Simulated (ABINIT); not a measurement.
# Li2ZrN2 (P1) in ABINIT: tuning ranks

Aim: find the choice of ranks that runs Li2ZrN2 fastest, at PBE. This setting moves, with any that are tied to it; all else stays.

Everything below comes from runs of ABINIT 10.8.3 (patched build). Logs are shortened: lines on timing, memory, paths and dates and some standing lists are left out, and cuts for length are marked. The log counts tension as positive stress, the text compression.

## 1. The cell of the first run

The typed cell holds 5 atoms: a = 3.278 Å, b = 3.278 Å, c = 5.434 Å, α = 90.00°, β = 90.00°, γ = 120.00°.

The cell comes from a database or a generator and needn't be the stable form of this composition.

The cell isn't the ideal one: atoms moved at random, drawn with an rms of 0.05 Å.

## 2. With ranks 1 ranks over k points

Contents of run.abi:

```
pp_dirpath "./"
pseudos "Zr.GGA_PBE-JTH.xml, N.GGA_PBE-JTH.xml, Li.GGA_PBE-JTH.xml"

acell 6.1951013818 6.195101382 10.2684147731
rprim
     1.0000000000     0.0000000000     0.0000000000
    -0.5000000000     0.8660254038     0.0000000000
     0.0000000000     0.0000000000     1.0000000000
ntypat 3
znucl 40 7 3
natom 5
typat 1 2 2 3 3
xred
    -0.0122970000     0.0056120000    -0.0076740000
     0.3266050000     0.6725600000     0.2161280000
     0.6637560000     0.3426010000     0.7701140000
     0.3379710000     0.6736800000     0.6125060000
     0.6548230000     0.3253720000     0.3916020000
chkprim 0
chksymtnons 0
tolsym 1.0e-6

ecut 26.0
pawecutdg 48.0
pawxcdev 0

kptopt 1
ngkpt 8 8 4
nshiftk 1
shiftk 0.0 0.0 0.0

ixc 11

nband 18
occopt 3
tsmear 0.00183747

nstep 100
tolvrs 1.0e-9

iomode 3
prtwf 0
prtden 0
prteig 0
prtebands 0
enunit 1
```

Potentials or basis: JTH PAW PBE v2.0.

Command:

```console
$ abinit run.abi > log 2>&1
```

run.abo:

```text
.Version 10.8.3 of ABINIT
 Symmetries : space group P1 (#  1); Bravais aP (primitive triclinic)
================================================================================
 Values of the parameters that define the memory need of the present run
     intxc =       0    ionmov =       0      iscf =      17    lmnmax =      18
     lnmax =       6     mgfft =      48  mpssoang =       3    mqgrid =    3203
     natom =       5  nloc_mem =       2    nspden =       1   nspinor =       1
    nsppol =       1      nsym =       1    n1xccc =       1    ntypat =       3
    occopt =       3   xclevel =       2
       mpw =        2176          nfft =       43200          nkpt =         132
 PAW method is used; the additional fine FFT grid is defined by:
   mgfftf=        72    nfftf =    115200
================================================================================
================================================================================

--------------------------------------------------------------------------------
------------- Echo of variables that govern the present computation ------------
--------------------------------------------------------------------------------
 -outvars: echo values of preprocessed input variables --------
            acell      6.1951013818E+00  6.1951013820E+00  1.0268414773E+01 Bohr
              amu      9.12240000E+01  1.40067400E+01  6.94100000E+00
          chkprim           0
      chksymtnons           0
             ecut      2.60000000E+01 Hartree
           enunit           1
                       outvar_i_n : Printing only first  50 k-points.
              ixc          11
                       outvar_i_n : Printing only first  50 k-points.
         kptrlatt        8    0    0      0    8    0      0    0    4
          kptrlen      4.10736591E+01
            natom           5
            nband          18
            ngfft          30      30      48
          ngfftdg          40      40      72
             nkpt         132
            nstep         100
             nsym           1
           ntypat           3
                       prtocc : prtvol=0, do not print more k-points.
           occopt           3
        pawecutdg      4.80000000E+01 Hartree
         pawxcdev           0
           prtden           0
        prtebands           0
           prteig           0
            prtwf           0
            rprim      1.0000000000E+00  0.0000000000E+00  0.0000000000E+00
                      -5.0000000000E-01  8.6602540380E-01  0.0000000000E+00
                       0.0000000000E+00  0.0000000000E+00  1.0000000000E+00
          spgroup           1
           tolsym      1.00000000E-06
           tolvrs      1.00000000E-09
           tsmear      1.83747000E-03 Hartree
            typat      1  2  2  3  3
           useylm           1
                       outvars : Printing only first  50 k-points.
           xangst     -4.9512262590E-02  1.5933010585E-02 -4.1699066277E-02
                      -3.1717615116E-02  1.9094628651E+00  1.1743987225E+00
                       1.6144200510E+00  9.7267736271E-01  4.1846539909E+00
                       3.7077645800E-03  1.9126426534E+00  3.3282418932E+00
                       1.6133759104E+00  9.2376256596E-01  2.1278912890E+00
            xcart     -9.3564616170E-02  3.0109026367E-02 -7.8799814969E-02
                      -5.9937605936E-02  3.6083618627E+00  2.2192919481E+00
                       3.0508117485E+00  1.8380938244E+00  7.9078499746E+00
                       7.0066595954E-03  3.6143707917E+00  6.2894656590E+00
[... 184 lines left out ...]
    5      0.01456867809325     0.18511153305667    -0.57440051545793
 frms,max,avg= 2.2633000E-01 5.7852586E-01  -9.437E-04 -1.312E-03 -9.651E-05 e/A
 length scales=  6.195101381800  6.195101382000 10.268414773100 bohr
              =  3.278306468258  3.278306468364  5.433811086338 angstroms
 Fermi (or HOMO) energy (eV) =   7.76218   Average Vxc (eV)= -10.89273
 Eigenvalues (   eV  ) for nkpt= 132  k points:
 kpt#   1, nband= 18, wtk=  0.00391, kpt=  0.0000  0.0000  0.0000 (reduced coord)
 -41.11353  -37.54165  -37.31566  -19.35160  -18.84804  -18.84345   -6.56753   -5.01596
   2.35254    4.12015    4.15135    6.45541    6.89580    6.92131    9.87426    9.88437
  10.53310   11.80400
 prteigrs : prtvol=0 or 1, do not print more k-points.

--- !EnergyTerms
iteration_state     : {dtset: 1, }
comment             : Components of total free energy in Hartree
kinetic             :  2.72218070150864E+01
hartree             :  1.61501720104083E+01
xc                  : -1.35907948468958E+01
Ewald energy        : -6.12202070744943E+01
psp_core            :  2.72638240425264E+00
local_psp           : -5.91985135809401E+01
PAW spherical_terms :  5.08951775608268E+00
internal            : -8.28216363165001E+01
'-kT*entropy'       : -5.53210947639764E-11
total_energy        : -8.28216363165554E+01
total_energy_eV     : -2.25369153533396E+03
...

--- !EnergyTermsDC
iteration_state     : {dtset: 1, }
comment             : '"Double-counting" decomposition of free energy'
band_energy         : -1.15423977788613E+01
Ewald energy        : -6.12202070744943E+01
psp_core            :  2.72638240425264E+00
xc_dc               : -1.38661005137012E+01
PAW spherical_terms :  1.08069008133224E+00
internal            : -8.28216328814719E+01
'-kT*entropy'       : -5.53210947639764E-11
total_energy_dc     : -8.28216328815272E+01
total_energy_dc_eV  : -2.25369144186208E+03
...

--- !EnergyTermsWithPAWCore
iteration_state     : {dtset: 1, }
comment             : 'Components of total free energy, including PAW core contributions'
Total energy        : -3.72357228055686E+03
Total energy DC     : -3.72357227712183E+03
Total energy (eV)   : -1.01323563541061E+05
Total energy DC (eV): -1.01323563447589E+05
...

 Cartesian components of stress tensor (hartree/bohr^3)
  sigma(1 1)= -5.19721994E-05  sigma(3 2)= -8.64005604E-06
  sigma(2 2)= -6.00258670E-05  sigma(3 1)= -1.04917230E-05
  sigma(3 3)= -3.10718075E-05  sigma(2 1)=  3.38167930E-06

-Cartesian components of stress tensor (GPa)         [Pressure=  1.4031E+00 GPa]
- sigma(1 1)= -1.52907490E+00  sigma(3 2)= -2.54199225E-01
- sigma(2 2)= -1.76602198E+00  sigma(3 1)= -3.08677146E-01
- sigma(3 3)= -9.14164137E-01  sigma(2 1)=  9.94924399E-02

== END DATASET(S) ==============================================================
================================================================================

 -outvars: echo values of variables after computation  --------
            acell      6.1951013818E+00  6.1951013820E+00  1.0268414773E+01 Bohr
           etotal     -8.2821632882E+01
            fcart      2.2305493520E-03  7.6041802864E-06  1.1250536788E-02
                       5.8645086807E-04 -9.5420892669E-04  1.8853417593E-03
                       1.4631983887E-04 -1.6803480674E-03 -1.2560521759E-03
                      -3.2466357403E-03 -9.7289336152E-04 -7.0951480580E-04
                       2.8331568135E-04  3.5998461753E-03 -1.1170311566E-02
            rprim      1.0000000000E+00  0.0000000000E+00  0.0000000000E+00
                      -5.0000000000E-01  8.6602540380E-01  0.0000000000E+00
                       0.0000000000E+00  0.0000000000E+00  1.0000000000E+00
           strten     -5.1972199406E-05 -6.0025867026E-05 -3.1071807458E-05
                      -8.6400560439E-06 -1.0491722959E-05  3.3816792966E-06
           xangst     -4.9512262590E-02  1.5933010585E-02 -4.1699066277E-02
                      -3.1717615116E-02  1.9094628651E+00  1.1743987225E+00
                       1.6144200510E+00  9.7267736271E-01  4.1846539909E+00
                       3.7077645800E-03  1.9126426534E+00  3.3282418932E+00
                       1.6133759104E+00  9.2376256596E-01  2.1278912890E+00
             xred     -1.2297000000E-02  5.6120000000E-03 -7.6740000000E-03
                       3.2660500000E-01  6.7256000000E-01  2.1612800000E-01
                       6.6375600000E-01  3.4260100000E-01  7.7011400000E-01
                       3.3797100000E-01  6.7368000000E-01  6.1250600000E-01
                       6.5482300000E-01  3.2537200000E-01  3.9160200000E-01
 Calculation completed.
```

Run time: 5.4 min. Hardware: 1 thread of Arm Neoverse N1, host not shared; peak memory 0.27 GiB.

Results:

```yaml
Free_energy: -2253.6914 eV
Pressure: 1.4 GPa
Largest_force: 0.604 eV/Å
Band_gap_on_the_k_mesh: 1.73 eV, indirect (least direct gap 2.39 eV)
Valence_electrons_inside_the_program's_atomic_spheres: Zr 9.00; N 2.52, 2.55; Li 2.14
```

## 3. With ranks 2 ranks over k points

run.abi is that of step 2.

Potentials or basis: JTH PAW PBE v2.0.

Command:

```console
$ mpirun --bind-to none -np 2 abinit run.abi > log 2>&1
```

Wall time 2.8 min (2 MPI ranks of Arm Neoverse N1, host not shared); peak memory 0.36 GiB.

It converged, with:

```
Free energy                                           : -2253.6914 eV
Pressure                                              : 1.4 GPa
Largest force                                         : 0.604 eV/Å
Band gap on the k mesh                                : 1.73 eV, indirect (least direct gap 2.39 eV)
Valence electrons inside the program's atomic spheres : Zr 9.00; N 2.52, 2.55; Li 2.14
```

## 4. With ranks 4 ranks over k points

run.abi is that of step 3.

Command:

```console
$ mpirun --bind-to none -np 4 abinit run.abi > log 2>&1
```

It took 87 s on 4 MPI ranks of Arm Neoverse N1, host not shared; peak memory 0.56 GiB.

It converged, with:

| Item | Value |
| --- | --- |
| Free energy | -2253.6914 eV |
| Pressure | 1.4 GPa |
| Largest force | 0.604 eV/Å |
| Band gap on the k mesh | 1.73 eV, indirect (least direct gap 2.39 eV) |
| Valence electrons inside the program's atomic spheres | Zr 9.00; N 2.52, 2.55; Li 2.14 |

## 5. With ranks 8 ranks over k points

run.abi is that of step 4.

Command:

```console
$ mpirun --bind-to none -np 8 abinit run.abi > log 2>&1
```

It took 48 s on 8 MPI ranks of Arm Neoverse N1, host not shared; peak memory 0.96 GiB.

Results (log left out):

```yaml
Free_energy: -2253.6914 eV
Pressure: 1.4 GPa
Largest_force: 0.604 eV/Å
Band_gap_on_the_k_mesh: 1.73 eV, indirect (least direct gap 2.39 eV)
Valence_electrons_inside_the_program's_atomic_spheres: Zr 9.00; N 2.52, 2.55; Li 2.14
```

## 6. With ranks 12 ranks over k points

run.abi is that of step 5.

Potentials or basis: JTH PAW PBE v2.0.

Command:

```console
$ mpirun --bind-to none -np 12 abinit run.abi > log 2>&1
```

It took 34 s on 12 MPI ranks of Arm Neoverse N1, host not shared; peak memory 1.4 GiB.

Results (log left out):

```
Free energy                                           : -2253.6914 eV
Pressure                                              : 1.4 GPa
Largest force                                         : 0.604 eV/Å
Band gap on the k mesh                                : 1.73 eV, indirect (least direct gap 2.39 eV)
Valence electrons inside the program's atomic spheres : Zr 9.00; N 2.52, 2.55; Li 2.14
```

## 7. With ranks 16 ranks over k points

run.abi is that of step 6.

Command:

```console
$ mpirun --bind-to none -np 16 abinit run.abi > log 2>&1
```

It took 29 s on 16 MPI ranks of Arm Neoverse N1, host not shared; peak memory 2.6 GiB.

It converged, with:

```
Free energy                                           : -2253.6914 eV
Pressure                                              : 1.4 GPa
Largest force                                         : 0.604 eV/Å
Band gap on the k mesh                                : 1.73 eV, indirect (least direct gap 2.39 eV)
Valence electrons inside the program's atomic spheres : Zr 9.00; N 2.52, 2.55; Li 2.14
```

## 8. With ranks 24 ranks over k points

run.abi is that of step 7.

Command:

```console
$ mpirun --bind-to none -np 24 abinit run.abi > log 2>&1
```

It took 22 s on 24 MPI ranks of Arm Neoverse N1, host not shared; peak memory 3.8 GiB.

It converged, with:

| Quantity | Value |
| --- | --- |
| Free energy | -2253.6914 eV |
| Pressure | 1.4 GPa |
| Largest force | 0.604 eV/Å |
| Band gap on the k mesh | 1.73 eV, indirect (least direct gap 2.39 eV) |
| Valence electrons inside the program's atomic spheres | Zr 9.00; N 2.52, 2.55; Li 2.14 |

## 9. With ranks 32 ranks over k points

run.abi is that of step 8.

Potentials or basis: JTH PAW PBE v2.0.

Command:

```console
$ mpirun --bind-to none -np 32 abinit run.abi > log 2>&1
```

It took 20 s on 32 MPI ranks of Arm Neoverse N1, host not shared; peak memory 5.1 GiB.

Results (log left out):

```
Free energy                                           : -2253.6914 eV
Pressure                                              : 1.4 GPa
Largest force                                         : 0.604 eV/Å
Band gap on the k mesh                                : 1.73 eV, indirect (least direct gap 2.39 eV)
Valence electrons inside the program's atomic spheres : Zr 9.00; N 2.52, 2.55; Li 2.14
```

## 10. With ranks 48 ranks over k points

run.abi is that of step 9.

Command:

```console
$ mpirun --bind-to none -np 48 abinit run.abi > log 2>&1
```

Wall time 15 s (48 MPI ranks of Arm Neoverse N1, host not shared); peak memory 7.7 GiB.

It converged, with:

| Item | Value |
| --- | --- |
| Free energy | -2253.6914 eV |
| Pressure | 1.4 GPa |
| Largest force | 0.604 eV/Å |
| Band gap on the k mesh | 1.73 eV, indirect (least direct gap 2.39 eV) |
| Valence electrons inside the program's atomic spheres | Zr 9.00; N 2.52, 2.55; Li 2.14 |

## 11. With ranks 2 ranks over bands

run.abi: that of step 10 with these lines changed.

```diff
@@ -39,2 +39,7 @@
 tolvrs 1.0e-9
+wfoptalg 114
+paral_kgb 1
+npband 2
+bandpp 1
+np_spkpt 1
```

Command:

```console
$ mpirun --bind-to none -np 2 abinit run.abi > log 2>&1
```

It took 3.5 min on 2 MPI ranks of Arm Neoverse N1, host not shared; peak memory 0.66 GiB.

The run converged. Its results:

* Free energy: -2253.6914 eV
* Pressure: 1.4 GPa
* Largest force: 0.604 eV/Å
* Band gap on the k mesh: 1.73 eV, indirect (least direct gap 2.39 eV)
* Valence electrons inside the program's atomic spheres: Zr 9.00; N 2.52, 2.55; Li 2.14

## 12. With ranks 4 ranks over bands

run.abi: that of step 11 with these lines changed.

```diff
@@ -33,3 +33,3 @@
 
-nband 18
+nband 20
 occopt 3
@@ -41,3 +41,3 @@
 paral_kgb 1
-npband 2
+npband 4
 bandpp 1
```

Potentials or basis: JTH PAW PBE v2.0.

Command:

```console
$ mpirun --bind-to none -np 4 abinit run.abi > log 2>&1
```

It took 1.9 min on 4 MPI ranks of Arm Neoverse N1, host not shared; peak memory 1.2 GiB.

It converged, with:

```
Free energy                                           : -2253.6914 eV
Pressure                                              : 1.4 GPa
Largest force                                         : 0.604 eV/Å
Band gap on the k mesh                                : 1.73 eV, indirect (least direct gap 2.39 eV)
Valence electrons inside the program's atomic spheres : Zr 9.00; N 2.52, 2.55; Li 2.14
```

## 13. With ranks 8 ranks over bands

run.abi: that of step 12 with these lines changed.

```diff
@@ -33,3 +33,3 @@
 
-nband 20
+nband 24
 occopt 3
@@ -41,3 +41,3 @@
 paral_kgb 1
-npband 4
+npband 8
 bandpp 1
```

Command:

```console
$ mpirun --bind-to none -np 8 abinit run.abi > log 2>&1
```

It took 76 s on 8 MPI ranks of Arm Neoverse N1, host not shared; peak memory 2.2 GiB.

The run converged. Its results:

* Free energy: -2253.6914 eV
* Pressure: 1.4 GPa
* Largest force: 0.604 eV/Å
* Band gap on the k mesh: 1.73 eV, indirect (least direct gap 2.39 eV)
* Valence electrons inside the program's atomic spheres: Zr 9.00; N 2.52, 2.55; Li 2.14

## 14. Summary

| ranks | energy less the last converged row (meV/atom) | SCF cycles | wall time (s) |
| --- | --- | --- | --- |
| 1 ranks over k points | 0.00 | 14 | 330 |
| 2 ranks over k points | 0.00 | 14 | 170 |
| 4 ranks over k points | 0.00 | 14 | 87 |
| 8 ranks over k points | 0.00 | 14 | 48 |
| 12 ranks over k points | 0.00 | 14 | 34 |
| 16 ranks over k points | 0.00 | 14 | 29 |
| 24 ranks over k points | 0.00 | 14 | 22 |
| 32 ranks over k points | 0.00 | 14 | 20 |
| 48 ranks over k points | 0.00 | 14 | 15 |
| 2 ranks over bands | 0.00 | 15 | 210 |
| 4 ranks over bands | 0.00 | 13 | 110 |
| 8 ranks over bands | 0.00 | 12 | 76 |

Fastest here: 48 ranks over k points (15 s); slowest of those that converged: 1 ranks over k points (330 s). These are single runs, one after another on one machine, so differences under about a fifth mean little.
